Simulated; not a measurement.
Crystal: SnAs.

```
CELL_PARAMETERS angstrom
0.00000 2.84050 2.84050
2.84050 0.00000 2.84050
2.84050 2.84050 0.00000
ATOMIC_POSITIONS crystal
Sn 0.00000 0.00000 0.00000
As 0.50000 0.50000 0.50000
```

A run of the program on this cell left the log below. Logs are shortened: lines on timing, memory, paths and dates and some standing lists are left out, and cuts for length are marked.

```text
Warning: RAYON_NUM_THREADS=1 ignored (pool sized by the plan → 1); use --threads N
Engine: dft, aarch64-unknown-linux-gnu
Pseudopotentials: kind: paw
Pseudopotential: Sn, paw, valence charge 14, recommended cutoff 420 eV (normal), Sn.paw
Pseudopotential: As, paw, valence charge 15, recommended cutoff 420 eV (normal), As.paw
Functional definition: PBE
  parameter kappa = 0.804
  parameter beta = 0.06672455060314922
  exchange = pbe_x(kappa = kappa, mu = beta*pi^2/3)
  correlation = pbe_c(beta = beta)
Crystal: 2 atoms, lattice volume = 45.837 Å³
Basis set: ecut = 420 eV, 893 PW (Γ), exchange–correlation on 54×54×54 points (8 copies of the dense FFT grid, shifted against one another)
Bands: 19, of which v1, the nominal top of the filled ones, is band 15 counted from 1 (14 counted from 0)
Symmetry: 48 space group operations
Space group: Fm-3m (ITA 225), of the structure as read, at distance tolerance 3.6e-5 Å
k-points: 29 of 512
Non-local potential: Sn, projectors of the file, l = 0: 2, l = 1: 2, l = 2: 2, l = 3: 2
Non-local potential: As, projectors of the file, l = 0: 2, l = 1: 2, l = 2: 3, l = 3: 1
PAW form: soft (Blöchl's): semilocal exchange-correlation on the pseudo side does not see the compensation charge
PAW one-centre angular grid: Sn, 590 points (default); XC on 64 Gauss nodes
PAW one-centre angular grid: As, 590 points (default); XC on 64 Gauss nodes
Initial density: superposition of atomic densities (neutral atoms: chi_scale 0, normalization atom), corrected by the library's trained network
Initial wavefunctions: pseudopotential atomic-orbital guess
Functional: x = pbe(κ = 0.804, μ = 0.2195149727645171), c = pbe(β = 0.06672455060314922)
SCF iter   1: F=—  HF=-10880.394423 eV  |F-HF|=—  |Δ(HF+E_count)|=         —  Δρ=9.58e-4  dr2=3.03e-4  ethr=1.77e-3  ⟨swp⟩=5.9  Hψ=2699  notcnv=0
preconditioner: auto → Kerker (q_TF=auto, 2.528 Å⁻¹)  [metal: Δε(μ)=0.008 eV  Ē_g=18.514 eV  σ=0.050 eV  W_gap=0.04  n_scr=14 (ndim 8)  ℏωp=23.9 eV  f_vac=0.000  D(μ)=1.25/eV (n_scr^D=14)]
SCF iter   2: F=—  HF=-10880.393703 eV  |F-HF|=—  |Δ(HF+E_count)|=   7.20e-4  Δρ=4.30e-4  dr2=1.00e-4  ethr=1.04e-6  ⟨swp⟩=2.1  Hψ=1078  notcnv=0
SCF iter   3: F=—  HF=-10880.393713 eV  |F-HF|=—  |Δ(HF+E_count)|=   1.00e-5  Δρ=2.39e-4  dr2=3.25e-5  ethr=3.45e-7  ⟨swp⟩=2.2  Hψ=807  notcnv=0
SCF iter   4: F=—  HF=-10880.393729 eV  |F-HF|=—  |Δ(HF+E_count)|=   1.62e-5  Δρ=9.52e-5  dr2=3.23e-6  ethr=1.12e-7  ⟨swp⟩=2.0  Hψ=816  notcnv=0
SCF iter   5: F=—  HF=-10880.393729 eV  |F-HF|=—  |Δ(HF+E_count)|=   1.22e-7  Δρ=4.76e-5  dr2=6.88e-7  ethr=1.11e-8  ⟨swp⟩=2.0  Hψ=969  notcnv=0
SCF iter   6: F=-10880.393729 eV  HF=-10880.393729 eV  |F-HF|=2.80e-8  |Δ(HF+E_count)|=   1.59e-7  Δρ=9.55e-6  dr2=5.56e-8  ethr=3.45e-10  ⟨swp⟩=3.2  Hψ=2205  notcnv=0
SCF 1 converged in 6 iterations: F = -10880.393729 eV  dr2 = 5.56e-8
  greatest PAW one-centre occupation: 0.999 electrons in one spin orbital (limit 2), on the As atom at site 1 (counted from 0), in its partial waves of l = 2
SCF converged after 6 iterations
Free energy (F): -10880.393729 eV
Harris-Foulkes:  -10880.393729 eV  (|F-HF|=2.80e-8)
Internal energy: -10880.384242 eV  (E = F + TS)
E sigma→0 (E₀):  -10880.388985 eV
Entropy (-TS):   -0.009487 eV (-4.744 meV/atom)
Fermi energy:    11.387029 eV
--- Per-component energies (eV) ---
  E_band       = -287.925988
  E_kinetic    = 290.916137
  E_local      = -2439.624995  (includes V_loc(G=0)·N_el)
  E_nonlocal   = -702.800587
  E_hartree    = 1431.656391
  E_xc         = -462.508656
  E_vxc        = -176.324062  (∫ρ·V_xc dr)
  E_paw        = -5971.695682  (= ΣΔE_a)
  E_vpaw       = -123.408790  (= ΣTr[D̂ρ^β])
  E_aug_tail   = 0.000008  (compensation charges beyond the density's cutoff)
  E_ewald      = -3026.326858
  E_smearing   = -0.009487  (= −TS)
  E_closure    = -0.000000  (closes the sum)
  Σ components = -10880.393729   (vs F -10880.393729, Δ=0.00e0)
--- Forces (eV/Å), atoms counted from 1 ---
  atom   1  Sn     0.00000000    -0.00000000    -0.00000000
  atom   2  As     0.00000000     0.00000000    -0.00000000
  max |Σ_I F_I| component: 1.96e-30 eV/Å
--- Stress (GPa, compression-positive) ---
        4.866307      -0.000000       0.000000
        0.000000       4.866307       0.000000
        0.000000      -0.000000       4.866307
  P = ⅓ Tr σ = 4.8663 GPa (48.663 kbar)
--- Band table (eV; the first three rows and the last of 29) ---
  k-point 0: bands = ["-24.0596", "-24.0596", "-24.0528", "-24.0528", "-24.0528", "-10.1354", "-10.1354", "-10.1269", "-10.1269", "-10.1269", "-1.8976", "8.9685", "10.3323", "10.3323", "10.3323", "17.0550", "17.0550", "17.0550", "17.4924"]
  k-point 1: bands = ["-24.0595", "-24.0595", "-24.0528", "-24.0527", "-24.0527", "-10.1376", "-10.1376", "-10.1264", "-10.1238", "-10.1238", "-1.7064", "7.5320", "10.3539", "10.3539", "11.3864", "15.9931", "15.9931", "16.0586", "17.5441"]
  k-point 2: bands = ["-24.0593", "-24.0593", "-24.0526", "-24.0524", "-24.0524", "-10.1439", "-10.1439", "-10.1253", "-10.1153", "-10.1153", "-1.1497", "5.5437", "10.4538", "10.4538", "12.1840", "14.4882", "14.4882", "14.9648", "18.0858"]
  k-point 28: bands = ["-24.0597", "-24.0588", "-24.0522", "-24.0522", "-24.0511", "-10.1740", "-10.1358", "-10.1170", "-10.1170", "-10.0917", "1.0461", "4.3403", "6.5069", "6.5069", "12.4103", "13.6920", "17.4776", "17.4776", "20.5050"]
```

Task: Write the input and the command behind it.

Result: Single point with PBE, no spin polarisation. The files as run (others can give the same):

input.yaml
```yaml
crystal:
  lattice:
    - [0.0, 2.8405, 2.8405]
    - [2.8405, 0.0, 2.8405]
    - [2.8405, 2.8405, 0.0]
  atoms:
    - { symbol: Sn, position: [0.0, 0.0, 0.0] }
    - { symbol: As, position: [0.5, 0.5, 0.5] }
hamiltonian:
  xc: pbe
  pseudopotentials: { kind: paw }
kpoints:
  mp_grid: { grid: [8, 8, 8] }
scf:
  occupations: { method: fermi_dirac, width: 0.05 }
output:
  forces: true
  stress: true
  eigenvalues: true
```

Potentials or basis: built-in PAW.
Command:
```console
$ dft run input.yaml --threads 1 --pin off --max-ram 2560MiB --backend cpu --events-out ev --progress --plain --runs-dir out
```

A run of the PBE single point behind this (2 atoms in its input) needed 1.1 s (wall time) on one thread of Intel Xeon at 2.3 GHz, with a peak memory of 0.35 GiB. The host was shared, so the time is rough. The program was a development build.
